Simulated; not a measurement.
Cd: what changed settings do

All trials start from this input:

```yaml
crystal:
  lattice:
    - [2.9788725081, 0.0, 0.0]
    - [-1.489436254, 2.5797792666, 0.0]
    - [0.0, 0.0, 5.61765]
  atoms:
    - { symbol: Cd, position: [0.3333333333, 0.6666666667, 0.25] }
    - { symbol: Cd, position: [0.6666666667, 0.3333333333, 0.75] }
basis:
  ecutwfc: 420
kpoints:
  mp_grid: { grid: [6, 6, 4] }
hamiltonian:
  xc: pbe
scf:
  occupations: { method: gaussian, width: 0.1 }
output:
  forces: true
  stress: true
  eigenvalues: true
```

Command:

```bash
dft run input.yaml --threads 1 --pin off --max-ram 1331MiB --backend cpu --events-out ev --progress --plain --runs-dir out
```

The run converges in 6 SCF iterations on 21 irreducible k-points: pressure 3.93 GPa, no gap.

These settings were drawn at random to show what each does; none of the numbers is a converged property of the crystal. Each trial's input is given as a difference from the reference's; energies are extrapolated to zero smearing where there is one, and pressure is positive in compression. Charged cells sit in a uniform background, and their pressures hang on that convention.

Trial 1:

```diff
 scf:
+  max_iter: 15
+  convergence: { dr2_threshold: "1e-19 eV" }
 output:
-  stress: true
+  stress: false
```

The run converges in 13 SCF iterations on 21 irreducible k-points: the reference's energy to 0.01 meV per atom, no gap.

Trial 2:

```diff
 basis:
+  ecutrho_ratio: 3
 scf:
+  n_extra_bands: 20
```

The run converges in 6 SCF iterations on 21 irreducible k-points: the reference's energy to 0.01 meV per atom, pressure 3.93 GPa, no gap. It warns that the density cutoff lies under the recommended one.

Trial 3 (volume scaled):

```diff
 crystal:
   lattice:
-    - [2.9788725081, 0.0, 0.0]
-    - [-1.489436254, 2.5797792666, 0.0]
-    - [0.0, 0.0, 5.61765]
+    - [3.1027353296, 0.0, 0.0]
+    - [-1.5513676648, 2.6870476167, 0.0]
+    - [0.0, 0.0, 5.8512343436]
 basis:
+  ecutrho_ratio: 6
 hamiltonian:
-  xc: pbe
+  xc: rpbe
```

The run converges in 6 SCF iterations on 21 irreducible k-points: pressure 0.37 GPa, no gap.

Trial 4:

```diff
 kpoints:
-  mp_grid: { grid: [6, 6, 4] }
+  mp_grid: { kspacing: 0.47 }
 hamiltonian:
+  hubbard:
+    sites: [{ species: Cd, l: d, u: 8.0, j: 0.5 }]
+    projectors: atomic
```

The run converges in 7 SCF iterations on 14 irreducible k-points: pressure 3.99 GPa, no gap. It warns that the count of filled bands differs between k-points. Under a U the state reached may not be the lowest.

Trial 5:

```diff
 hamiltonian:
-  xc: pbe
+  xc: pbesol
 scf:
+  max_iterations: 100
+  max_iter: 73
 output:
+  dos: { projected: true }
```

The program refuses the input:

```text
Error: YAML parse error: error: line 17 column 3: unknown field `max_iterations`, expected one of max_iter, algorithm, n_extra_bands, self_checks, convergence, lower_state_search, omitted_lower_state_checks, lower_solution_reach, mixing, occupations, eigensolver, initial_density, exx
```

Next try, without the unknown key:

```diff
 scf:
-  max_iterations: 100
```

The run converges in 6 SCF iterations on 21 irreducible k-points: pressure -0.52 GPa, no gap.

Trial 6:

```diff
+total_charge: 1
 scf:
+  max_iter: 61
+magnetization:
+  spin_polarized: true
+  per_species: { Fe: 2.0 }
```

The run converges in 8 SCF iterations on 21 irreducible k-points: pressure 3.83 GPa (with the neutralising background of the charged cell), no gap, cell moment 0.00 μB. It warns that no starting moments were given.

Trial 7:

```diff
 crystal:
+  symmetry: { tolerance: 0.01 }
 basis:
-  ecutwfc: 420
+  ecutwfc: 170
 kpoints:
-  mp_grid: { grid: [6, 6, 4] }
+  mp_grid: { kspacing: 1.2 }
 hamiltonian:
+  hubbard: { sites: [{ species: Fe, l: d, u_eff: 4.0 }] }
 scf:
+  max_iter: 80
+  convergence: { dr2_threshold: "1e-8 eV" }
```

The program refuses the input:

```text
Error: inconsistent input (hamiltonian.hubbard.sites[].species, crystal.atoms): hamiltonian.hubbard: Fe is not a species of this cell
```

Next try, with these keys changed back:

```diff
 hamiltonian:
-  hubbard: { sites: [{ species: Fe, l: d, u_eff: 4.0 }] }
```

The run converges in 10 SCF iterations on 3 irreducible k-points: energy 40.54 eV per atom above the reference, pressure 8.56 GPa (unreliable at so low a cutoff), no gap. It warns that the cutoff lies under the recommended one, 420 eV for these potentials; that the SCF threshold is loose for the stress.

Trial 8:

```diff
 hamiltonian:
-  xc: pbe
+  xc: lda
+  dispersion: d3bj
```

The run converges in 6 SCF iterations on 21 irreducible k-points: pressure -6.73 GPa, no gap. It warns that the dispersion damping is borrowed from another functional.

Trial 9 (origin moved):

```diff
 crystal:
   atoms:
-    - { symbol: Cd, position: [0.3333333333, 0.6666666667, 0.25] }
-    - { symbol: Cd, position: [0.6666666667, 0.3333333333, 0.75] }
+    - { symbol: Cd, position: [0.9263333333, 1.1266666667, 0.644] }
+    - { symbol: Cd, position: [1.2596666667, 0.7933333333, 1.144] }
-basis:
-  ecutwfc: 420
+basis: {}
 hamiltonian:
-  xc: pbe
+  xc: revpbe
 scf:
+  n_extra_bands: 8
```

The run converges in 6 SCF iterations on 21 irreducible k-points: pressure 5.87 GPa, no gap.

Trial 10 (volume scaled):

```diff
 crystal:
   lattice:
-    - [2.9788725081, 0.0, 0.0]
-    - [-1.489436254, 2.5797792666, 0.0]
-    - [0.0, 0.0, 5.61765]
+    - [2.8470165883, 0.0, 0.0]
+    - [-1.4235082941, 2.4655886905, 0.0]
+    - [0.0, 0.0, 5.3689920244]
-basis:
-  ecutwfc: 420
+basis: {}
 hamiltonian:
-  xc: pbe
+  xc: pw92
 scf:
-  occupations: { method: gaussian, width: 0.1 }
+  occupations: { method: fermi_dirac, width: "1000 K" }
```

The run converges in 6 SCF iterations on 21 irreducible k-points: pressure 6.04 GPa, no gap.

Wall times with 2 atoms in the input, where recorded: LDA single point, 2.9 s; PBE+U single point, 3.2 s; RPBE single point, 3.6 s; LDA+D3(BJ) single point, 3.7 s; PBE single point (5 runs), 1.8 to 6 s each; revPBE single point, 4.1 s; PBEsol single point, 4.3 s. They ran on one thread (processor not recorded). The times give a sense of scale, and aren't a controlled comparison. The program was a development build.
